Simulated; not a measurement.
The cell is COD entry 2310673, as deposited and not checked against the literature; nothing was relaxed.

Below is the log of a run of the program.

```
Hf: projections on atomic orbitals take those of the free atom 1s2 2s2 2p6 3s2 3p6 3d10 4s2 4p6 4d10 4f14 5s2 5p6 5d2 6s2, of charge +0.00 (hamiltonian.pseudopotentials.projection_atoms)
Ge: projections on atomic orbitals take those of the free atom 1s2 2s2 2p6 3s2 3p6 3d10 4s2 4p2, of charge +0.00 (hamiltonian.pseudopotentials.projection_atoms)
LAPW: plane waves up to 8.835 Å⁻¹, error target 5.0e-4 eV per atom; small_component_spin mean_spin; Ge in spheres of 1.295 Å, 22 of its electrons in bands, Dirac shells []; Hf in spheres of 1.418 Å, 42 of its electrons in bands, Dirac shells []
Engine: dft
Pseudopotentials: kind: all_electron
Pseudopotential: Hf, LAPW, valence charge 42, Koelling and Harmon's equation, gaussian nucleus
Pseudopotential: Ge, LAPW, valence charge 22, Koelling and Harmon's equation, gaussian nucleus
Functional definition: PBE
  parameter kappa = 0.804
  parameter beta = 0.06672455060314922
  exchange = pbe_x(kappa = kappa, mu = beta*pi^2/3)
  correlation = pbe_c(beta = beta)
Crystal: 6 atoms, lattice volume = 108.190 Å³
Basis set: ecut = 297.40285014836047 eV, 1251 PW (Γ), FFT grids on a1+a2, a2, a3, exchange–correlation at level 2
Bands: 104, of which v1, the nominal top of the filled ones, is band 86 counted from 1 (85 counted from 0)
Symmetry: 8 space group operations
Space group: Cmcm (ITA 63), of the structure as read, at distance tolerance 4.8e-5 Å
k-points: 84 of 448
Non-local potential: Hf, projectors of the file, none
Non-local potential: Ge, projectors of the file, none
Initial density: superposition of atomic densities (chi_scale 0.1, normalization cell, long waves kept (reshape's long-wave potential 0.31 eV rms))
Initial wavefunctions: plane waves of lowest kinetic energy (no species holds an atomic orbital)
Functional: x = pbe(κ = 0.804, μ = 0.2195149727645171), c = pbe(β = 0.06672455060314922)
iter 1 solved again at ethr=4.25e-4 eV; its pass at ethr=1.00e-1 eV (dr2=7.31e-1 eV) is discarded
SCF iter   1: F=—  HF=-1048968.882353 eV  |F-HF|=—  |Δ(HF+E_count)|=         —  Δρ=2.33e-2  dr2=7.32e-1  ethr=4.25e-4  ⟨swp⟩=2.3  Hψ=53400  notcnv=0
preconditioner: auto → Kerker (q_TF=auto, 2.947 Å⁻¹)  [metal: Δε(μ)=0.026 eV  Ē_g=21.795 eV  σ=0.080 eV  W_gap=0.08  n_scr=44 (ndim 8)  ℏωp=36.4 eV  f_vac=0.000  D(μ)=1.81/eV (n_scr^D=10)]
SCF iter   2: F=—  HF=-1048968.588589 eV  |F-HF|=—  |Δ(HF+E_count)|=   2.94e-1  Δρ=1.45e-2  dr2=2.88e-1  ethr=4.25e-4  ⟨swp⟩=2.0  Hψ=26347  notcnv=0
SCF iter   3: F=—  HF=-1048968.555443 eV  |F-HF|=—  |Δ(HF+E_count)|=   3.31e-2  Δρ=1.05e-2  dr2=1.74e-1  ethr=1.67e-4  ⟨swp⟩=2.0  Hψ=25196  notcnv=0
SCF iter   4: F=—  HF=-1048968.527004 eV  |F-HF|=—  |Δ(HF+E_count)|=   2.84e-2  Δρ=4.71e-3  dr2=3.72e-2  ethr=1.01e-4  ⟨swp⟩=2.0  Hψ=24693  notcnv=0
SCF iter   5: F=—  HF=-1048968.529097 eV  |F-HF|=—  |Δ(HF+E_count)|=         —  Δρ=2.41e-3  dr2=1.25e-2  ethr=2.16e-5  ⟨swp⟩=2.0  Hψ=25200  notcnv=0
the basis was enlarged: its passes take 746.3 KiB over the memory plan, 2 of 2 planned eigensolver slots
iter 6 solved again at ethr=4.01e-7 eV; its pass at ethr=7.28e-6 eV (dr2=6.89e-4 eV) is discarded
SCF iter   6: F=—  HF=-1048968.523573 eV  |F-HF|=—  |Δ(HF+E_count)|=   5.52e-3  Δρ=9.03e-4  dr2=6.89e-4  ethr=4.01e-7  ⟨swp⟩=2.0  Hψ=43006  notcnv=0
SCF iter   7: F=—  HF=-1048968.523686 eV  |F-HF|=—  |Δ(HF+E_count)|=   1.13e-4  Δρ=3.67e-4  dr2=1.32e-4  ethr=4.01e-7  ⟨swp⟩=2.0  Hψ=25199  notcnv=0
SCF iter   8: F=—  HF=-1048968.523735 eV  |F-HF|=—  |Δ(HF+E_count)|=   4.90e-5  Δρ=1.23e-4  dr2=2.60e-5  ethr=7.66e-8  ⟨swp⟩=3.0  Hψ=25438  notcnv=0
SCF iter   9: F=—  HF=-1048968.523734 eV  |F-HF|=—  |Δ(HF+E_count)|=   8.15e-7  Δρ=2.32e-5  dr2=1.60e-6  ethr=1.51e-8  ⟨swp⟩=3.0  Hψ=25369  notcnv=0
SCF iter  10: F=—  HF=-1048968.523733 eV  |F-HF|=—  |Δ(HF+E_count)|=   1.26e-6  Δρ=1.59e-5  dr2=4.29e-7  ethr=9.30e-10  ⟨swp⟩=2.0  Hψ=25199  notcnv=0
SCF iter  11: F=—  HF=-1048968.523733 eV  |F-HF|=—  |Δ(HF+E_count)|=   1.70e-7  Δρ=9.76e-6  dr2=2.49e-7  ethr=2.49e-10  ⟨swp⟩=2.0  Hψ=25199  notcnv=0
SCF iter  12: F=-1048968.523733 eV  HF=-1048968.523733 eV  |F-HF|=4.38e-8  |Δ(HF+E_count)|=   4.28e-8  Δρ=2.27e-6  dr2=1.31e-8  ethr=1.45e-10  ⟨swp⟩=2.0  Hψ=25199  notcnv=0
SCF 1 converged in 12 iterations: F = -1048968.523733 eV  dr2 = 1.31e-8
NSCF: frozen V_eff on 65 k-points
SCF converged after 12 iterations
Free energy (F): -1048968.523733 eV
Harris-Foulkes:  -1048968.523733 eV  (|F-HF|=4.38e-8)
Internal energy: -1048968.484307 eV  (E = F + TS)
E sigma→0 (E₀):  -1048968.504020 eV
Entropy (-TS):   -0.039426 eV (-6.571 meV/atom)
Fermi energy:    17.803334 eV
--- Per-component energies (eV) ---
  E_band       = -11520.670035
  E_kinetic    = 1146214.010376
  E_xc         = -25516.859948
  E_electrostatic = -2169665.634735  (all electrons and nuclei)
  E_smearing   = -0.039426  (= −TS)
  E_closure    = 0.000000  (closes the sum)
  E_atoms      = -1048933.041729  (free atoms, spherical and without spin; not in F)
  Σ components = -1048968.523733   (vs F -1048968.523733, Δ=0.00e0)
  Basis errors (estimates in eV, not in F): energy 1.6e-4 per atom: plane waves 1.4e-4 (7.5e-5 summed), levels above the bands 8.3e-50, relativity 2.6e-8, radial functions 1.9e-5, core shells 3.5e-8; eigenvalues (radial functions only) 2.7e-7; not estimated: angular momenta, meshes, grids; target (lapw.basis_error) 5.0e-4; muffin-tin radii Ge 1.295 Å, Hf 1.418 Å
--- Forces (eV/Å), atoms counted from 1 ---
  atom   1  Hf     0.00000000    -0.13528000    -0.00000000
  atom   2  Hf     0.00000000     0.13528000     0.00000000
  atom   3  Ge     0.00000000    -0.02556356    -0.00000000
  atom   4  Ge     0.00000000     0.02556356     0.00000000
  atom   5  Ge     0.00000000    -0.23732128    -0.00000000
  atom   6  Ge     0.00000000     0.23732128     0.00000000
  max |Σ_I F_I| component: 2.78e-17 eV/Å
--- Stress (GPa, compression-positive) ---
        0.655418       0.000000       0.000000
        0.000000       1.103453       0.000000
        0.000000       0.000000       1.250241
  P = ⅓ Tr σ = 1.0030 GPa (10.030 kbar)
--- Band table (eV; the first three rows and the last of 84) ---
  k-point 0: bands = ["-356.2993", "-356.2993", "-356.2993", "-356.2993", "-356.2899", "-356.2899", "-184.1677", "-184.1677", "-184.1632", "-184.1632", "-184.1593", "-184.1593", "-184.1559", "-184.1559", "-184.1512", "-184.1512", "-146.0651", "-146.0646", "-145.9233", "-145.9228", "-93.2505", "-93.2475", "-93.1845", "-93.1810", "-93.1513", "-93.1508", "-93.0802", "-93.0778", "-93.0764", "-93.0741", "-93.0039", "-93.0034", "-44.6711", "-44.6687", "-13.4031", "-13.3619", "-13.3528", "-13.3282", "-13.3228", "-13.3051", "-7.1253", "-7.0695", "-7.0357", "-6.9942", "-6.9906", "-6.9781", "-6.9457", "-6.9411", "-6.9361", "-6.9189", "-6.8908", "-6.8892", "-6.8515", "-6.8373", "-6.8343", "-6.7754", "-6.7601", "-6.7596", "-6.7195", "-6.6895", "4.8453", "5.3267", "5.3283", "5.3333", "5.3341", "5.3355", "5.3356", "5.3383", "5.3395", "5.3409", "5.3439", "5.3450", "5.3462", "5.3497", "5.3532", "6.6784", "8.8466", "13.4033", "14.7972", "14.8680", "14.9018", "14.9621", "15.5802", "15.5899", "15.6195", "17.5373", "19.2980", "19.4076", "19.6053", "19.6575", "19.8549", "19.9201", "20.0327", "20.4111", "21.4495", "21.7840", "21.8505", "22.9048", "22.9815", "23.6134", "24.8893", "25.4407", "26.9501", "27.2169"]
  k-point 1: bands = ["-356.2993", "-356.2993", "-356.2993", "-356.2993", "-356.2899", "-356.2899", "-184.1677", "-184.1677", "-184.1632", "-184.1632", "-184.1593", "-184.1593", "-184.1559", "-184.1559", "-184.1512", "-184.1512", "-146.0651", "-146.0646", "-145.9232", "-145.9228", "-93.2503", "-93.2476", "-93.1843", "-93.1811", "-93.1513", "-93.1508", "-93.0800", "-93.0777", "-93.0766", "-93.0743", "-93.0039", "-93.0034", "-44.6707", "-44.6685", "-13.3993", "-13.3609", "-13.3527", "-13.3440", "-13.3242", "-13.3207", "-7.1184", "-7.0620", "-7.0199", "-6.9956", "-6.9946", "-6.9765", "-6.9432", "-6.9402", "-6.9359", "-6.9156", "-6.8912", "-6.8886", "-6.8438", "-6.8335", "-6.8312", "-6.7823", "-6.7639", "-6.7638", "-6.7250", "-6.7080", "5.0734", "5.3279", "5.3311", "5.3331", "5.3335", "5.3354", "5.3368", "5.3370", "5.3412", "5.3425", "5.3425", "5.3461", "5.3471", "5.3490", "5.3536", "6.8594", "9.0680", "12.2024", "13.3740", "14.9957", "15.0702", "15.5268", "15.5658", "15.5724", "16.2679", "18.0961", "18.3829", "18.6548", "18.9826", "19.1826", "19.9831", "20.7039", "20.8588", "20.9736", "21.8302", "22.1140", "22.2433", "22.9148", "23.4462", "23.9776", "24.0266", "25.2573", "26.7092", "26.8951"]
  k-point 2: bands = ["-356.2993", "-356.2993", "-356.2993", "-356.2993", "-356.2899", "-356.2899", "-184.1677", "-184.1677", "-184.1632", "-184.1632", "-184.1593", "-184.1593", "-184.1559", "-184.1559", "-184.1512", "-184.1512", "-146.0650", "-146.0647", "-145.9232", "-145.9229", "-93.2499", "-93.2480", "-93.1838", "-93.1816", "-93.1512", "-93.1509", "-93.0795", "-93.0771", "-93.0771", "-93.0748", "-93.0038", "-93.0035", "-44.6696", "-44.6681", "-13.3945", "-13.3786", "-13.3586", "-13.3529", "-13.3499", "-13.3298", "-7.0981", "-7.0423", "-7.0081", "-6.9968", "-6.9777", "-6.9744", "-6.9633", "-6.9333", "-6.9106", "-6.9094", "-6.8906", "-6.8874", "-6.8244", "-6.8227", "-6.8215", "-6.8018", "-6.7753", "-6.7746", "-6.7590", "-6.7409", "5.3146", "5.3258", "5.3313", "5.3323", "5.3338", "5.3348", "5.3383", "5.3424", "5.3430", "5.3443", "5.3461", "5.3467", "5.3476", "5.3479", "5.7909", "7.4004", "9.4509", "10.4618", "11.7694", "14.5004", "15.4348", "15.4365", "15.7485", "15.8736", "17.2168", "17.2349", "17.8798", "18.7037", "18.9032", "19.5824", "19.8476", "20.5367", "20.7650", "21.4555", "21.5200", "22.1042", "23.1624", "23.7518", "23.7890", "23.9735", "24.9766", "26.0162", "26.2670", "27.2035"]
  k-point 83: bands = ["-356.2993", "-356.2993", "-356.2993", "-356.2993", "-356.2899", "-356.2899", "-184.1677", "-184.1677", "-184.1632", "-184.1632", "-184.1593", "-184.1593", "-184.1559", "-184.1559", "-184.1512", "-184.1512", "-146.0649", "-146.0648", "-145.9231", "-145.9230", "-93.2493", "-93.2487", "-93.1831", "-93.1823", "-93.1511", "-93.1510", "-93.0787", "-93.0779", "-93.0764", "-93.0756", "-93.0037", "-93.0036", "-44.6685", "-44.6680", "-13.4080", "-13.4075", "-13.3558", "-13.3539", "-13.3492", "-13.3394", "-7.0675", "-7.0337", "-7.0166", "-6.9924", "-6.9894", "-6.9847", "-6.9215", "-6.9119", "-6.9075", "-6.8889", "-6.8876", "-6.8729", "-6.8357", "-6.8308", "-6.8074", "-6.8072", "-6.7936", "-6.7910", "-6.7901", "-6.7650", "5.3210", "5.3239", "5.3293", "5.3296", "5.3341", "5.3352", "5.3380", "5.3397", "5.3445", "5.3451", "5.3461", "5.3482", "5.3492", "5.3497", "7.3004", "7.5729", "8.6901", "8.8870", "13.0371", "14.0288", "14.4664", "15.1653", "15.4863", "15.8217", "16.6222", "17.0363", "17.7772", "18.2545", "19.9789", "20.0598", "20.1203", "20.8555", "20.8745", "21.5671", "21.6124", "22.2152", "23.6961", "23.7253", "24.0116", "24.1138", "24.6508", "25.4361", "26.6487", "27.0760"]
--- Löwdin populations: 6 sites ---
  site symbol       q [e]
     0     Hf     71.6970
     1     Hf     71.6970
     2     Ge     32.0734
     3     Ge     32.0734
     4     Ge     32.1490
     5     Ge     32.1490
  spilling = 0.000593 (of n_electrons = 272.000000)
```

The cell and starting positions:

```
CELL_PARAMETERS angstrom
1.90770 -7.50200 0.00000
1.90770 7.50200 0.00000
0.00000 0.00000 3.77980
ATOMIC_POSITIONS crystal
Hf 0.89400 0.10600 0.75000
Hf 0.10600 0.89400 0.25000
Ge 0.25000 0.75000 0.75000
Ge 0.75000 0.25000 0.25000
Ge 0.55900 0.44100 0.75000
Ge 0.44100 0.55900 0.25000
```

Parts of the input that the log doesn't repeat:

```yaml
  band_path:
    path:
      - [0.0, 0.0, 0.0]
      - [-0.5, 0.5, 0.0]
      - [-0.2661661293, 0.7338338707, 0.0]
      - [0.2661661293, 0.2661661293, 0.0]
      - [0.0, 0.0, 0.0]
      - [0.0, 0.0, 0.5]
      - [0.2661661293, 0.2661661293, 0.5]
      - [-0.2661661293, 0.7338338707, 0.5]
      - [-0.5, 0.5, 0.5]
    npoints: 8
output:
  forces: true
  stress: true
  eigenvalues: true
  populations: true
  dos: { projected: true, de: 0.2, e_range: [-14, 8] }
```

Q: Write the input that produced this log.

A: 
```yaml
crystal:
  lattice:
    - [1.9077, -7.502, 0.0]
    - [1.9077, 7.502, 0.0]
    - [0.0, 0.0, 3.7798]
  atoms:
    - { symbol: Hf, position: [0.894, 0.106, 0.75] }
    - { symbol: Hf, position: [0.106, 0.894, 0.25] }
    - { symbol: Ge, position: [0.25, 0.75, 0.75] }
    - { symbol: Ge, position: [0.75, 0.25, 0.25] }
    - { symbol: Ge, position: [0.559, 0.441, 0.75] }
    - { symbol: Ge, position: [0.441, 0.559, 0.25] }
kpoints:
  mp_grid: { grid: [8, 8, 7] }
  band_path:
    path:
      - [0.0, 0.0, 0.0]
      - [-0.5, 0.5, 0.0]
      - [-0.2661661293, 0.7338338707, 0.0]
      - [0.2661661293, 0.2661661293, 0.0]
      - [0.0, 0.0, 0.0]
      - [0.0, 0.0, 0.5]
      - [0.2661661293, 0.2661661293, 0.5]
      - [-0.2661661293, 0.7338338707, 0.5]
      - [-0.5, 0.5, 0.5]
    npoints: 8
scf:
  occupations: { method: fermi_dirac, width: 0.08 }
hamiltonian:
  xc: pbe
  pseudopotentials: { kind: all_electron, lapw: { basis_error: 0.0005 } }
output:
  forces: true
  stress: true
  eigenvalues: true
  populations: true
  dos: { projected: true, de: 0.2, e_range: [-14, 8] }
```
This is the input that was run; digits and keys that the log doesn't show could differ in an equivalent one.

Run time: the run behind this (6 atoms in its input) took 77 s of wall time on 2 threads (processor not recorded). The program was a development build.
